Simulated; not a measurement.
Hg2Sb2O7: do the settings matter for the field gradients?

Cell: a computed structure from the Materials Project (it need not be an observed phase).

```cif
data_Hg2Sb2O7
_symmetry_space_group_name_H-M 'Fd-3m:1'
_symmetry_Int_Tables_number 227
_cell_length_a 10.4066
_cell_length_b 10.4066
_cell_length_c 10.4066
_cell_angle_alpha 90.000
_cell_angle_beta 90.000
_cell_angle_gamma 90.000
loop_
_atom_site_label
_atom_site_type_symbol
_atom_site_symmetry_multiplicity
_atom_site_Wyckoff_symbol
_atom_site_fract_x
_atom_site_fract_y
_atom_site_fract_z
Hg Hg 16 c 0.6250 0.6250 0.1250
Sb Sb 16 d 0.3750 0.1250 0.8750
O9 O 48 f 0.5000 0.5000 0.3051
O17 O 8 a 0.5000 0.5000 0.0000
```

One atom of each set is listed; the run and its k-mesh use a cell of 22 atoms with edges of 7.36, 7.36, 7.36 Å.

Reference run. Method: Kohn–Sham DFT, PBE, plane waves and PAW, scalar-relativistic, 420 eV cutoff, Γ-centred 6×6×6 k-points, Fermi–Dirac smearing 0.05 eV.

(1) The input is changed as follows: `basis.ecutrho_ratio`: not typed → 12; `scf.occupations.method`: fermi_dirac → gaussian; `scf.occupations.width`: 0.05 → 0.1. What happens to V_zz (10²¹ V/m²) and η?

## Answers

(1) 

```csv
site,V_zz reference,η reference,V_zz changed,η changed
Hg,-21.6,0.00,-21.6,0.00
Sb,-2.88,0.00,-2.88,0.00
O9,10.87,0.55,10.87,0.55
```

All printed values agree. Sites without a gradient aren't listed. SCF iterations: 7 and 8.

On the reference run: At this cell the PBE pressure is 7 GPa, so with PBE the cell would grow if it were relaxed. The entry's cell may itself be off. The largest force is 0.3 eV/Å, so the atoms aren't at the calculated equilibrium and relaxing them would move these values. With no gap above 0.1 eV, as in a metal, the gradients can converge slowly in k. Spin–orbit coupling is left out, which by the program's warning shifts gradients at and beside Hg by some per cent, and by up to a factor of two. With these PAW files V_zz is typically within 2 to 3 % of all-electron values, but misses above 10 % occur on Sb. Semilocal functionals make gaps too small and can close them, so the real compound need not be a metal.

Time and hardware: of two timed runs behind this (inputs of 22 atoms), the shorter needed 69 s of wall time and the longer 76 s, on one thread of Arm Neoverse V1. Launch command: `dft run input.yaml --threads 1 --pin off --max-ram 2560MiB --backend cpu --events-out ev --progress --plain --runs-dir out`. The hosts were shared, so the times are rough. The program was a development build.
